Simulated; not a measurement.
Crystal: CuO.

```
Cu O
1.0
     2.87950    0.00000    0.00000
     0.03907    2.87928    0.00000
     0.01750    0.01724    5.17634
Cu O
2 2
Direct
  0.00000 0.50000 0.00000
  0.50000 0.00000 0.50000
  0.99842 0.00167 0.74989
  0.00158 0.99833 0.25011
```

The cell comes from a database or a generator and needn't be the stable form of this composition.

| Item | Value |
| --- | --- |
| Program | unnamed code |
| Task | single point |
| Functional | PBEsol |
| Potentials or basis | all-electron LAPW, scalar-relativistic |
| Cutoff | 447 eV (chosen from the basis error) |
| Basis error allowed | 0.001 eV/atom |
| k mesh | 9 × 9 × 5 |
| Occupations | fermi-dirac, width 0.05 eV |
| Spin | no spin polarisation |

On this cell: pressure -2.0 GPa; largest force 0.013 eV/Å; band gap on the k mesh none (metal or under the smearing width).

The same run follows on a disturbed copy (atoms moved at random, drawn with an rms of 0.05 Å):

```
Cu O
1.0
     2.87950    0.00000    0.00000
     0.03907    2.87928    0.00000
     0.01750    0.01724    5.17634
Cu O
2 2
Direct
  0.98699 0.50655 0.99987
  0.48639 0.00099 0.50254
  0.99593 0.99062 0.74703
  0.00004 0.99172 0.25001
```

Task: What changes?

Result: The energy (extrapolated to zero smearing) moves by +7.6 meV/atom; pressure -1.7 GPa; largest force 0.645 eV/Å; band gap on the k mesh none (metal or under the smearing width).

Forces on the atoms (eV/Å):
```
Cu   0.132 -0.631 -0.009
Cu   0.507 -0.121 -0.309
O   -0.328  0.392  0.274
O   -0.311  0.360  0.043
```

Stress tensor (GPa, compression positive):
```
-0.27  0.03 -0.12
 0.03 -0.79 -0.21
-0.12 -0.21 -4.11
```

Caveats: the run has no spin polarisation; semilocal functionals often make such compounds metallic where correlation or magnetic order opens a gap, which also shifts bond lengths.

Run times: of two timed runs behind this (PBEsol single point; inputs of 4 atoms), the shorter took 68 s of wall time and the longer 2.4 min, on 2 threads of Intel Xeon Platinum 8375C (Ice Lake). Launch command: `dft run input.yaml --threads 2 --pin off --max-ram 8192MiB --backend cpu --events-out ev --progress --plain --runs-dir out`. The hosts were shared with other jobs. The program was a development build.
